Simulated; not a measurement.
The system is Y2C.

```
Y C
1.0
     1.81242    1.04640    5.98800
    -1.81242    1.04640    5.98800
     0.00000   -2.09280    5.98800
Y C
2 1
Direct
  0.74207 0.74207 0.74207
  0.25793 0.25793 0.25793
  0.00000 0.00000 0.00000
```

Base run:

- Program: an electronic-structure code
- Functional: HSE06 form with a typed share of exact exchange
- Potentials or basis: built-in PAW
- Cutoff: 420 eV
- Density cutoff: 1680 eV
- k mesh: 5 × 5 × 5
- Occupations: fermi-dirac, width 0.05 eV
- Spin: no spin polarisation

Its results: band gap on the k mesh 0.40 eV, indirect (least direct gap 0.75 eV); largest force 0.284 eV/Å.

Task: After a change of settings the same cell gave: band gap on the k mesh none (metal or under the smearing width); largest force 0.714 eV/Å. Which change was it?
A. screening (1/å) from 0.1 to 0.15
B. functional from HSE06 form with a typed share of exact exchange to LDA
C. functional from HSE06 form with a typed share of exact exchange to r2SCAN0; cutoff from 420 eV to 500 eV; density cutoff from 1680 eV to 2000 eV
D. functional from HSE06 form with a typed share of exact exchange to PBE0

Result: B.

HSE06 form with a typed share of exact exchange gives the wider gap, since exact exchange removes part of the self-interaction.

Caveats: some runs use coarse meshes; the PAW data sets come from PBE, with cores solved anew for the run's functional, which leaves a small shift of forces and pressure; odd divisions of the mesh miss points on the zone boundary, where band edges often lie, so the gap on the mesh can be too wide (some runs); the density of states is complete only up to the lowest level of the last band computed (some runs).

Not every run made on this cell is shown here.

Run times: 12 timed runs behind this (inputs of 3 atoms) took 1.9 to 67 s of wall time each (median 22 s), on 2 threads of various Arm Neoverse and Intel Xeon processors. Launch command: `dft run input.yaml --threads 2 --pin off --max-ram 5632MiB --backend cpu --events-out ev --progress --plain --runs-dir out`. The hosts were shared with other jobs. The program was a development build.
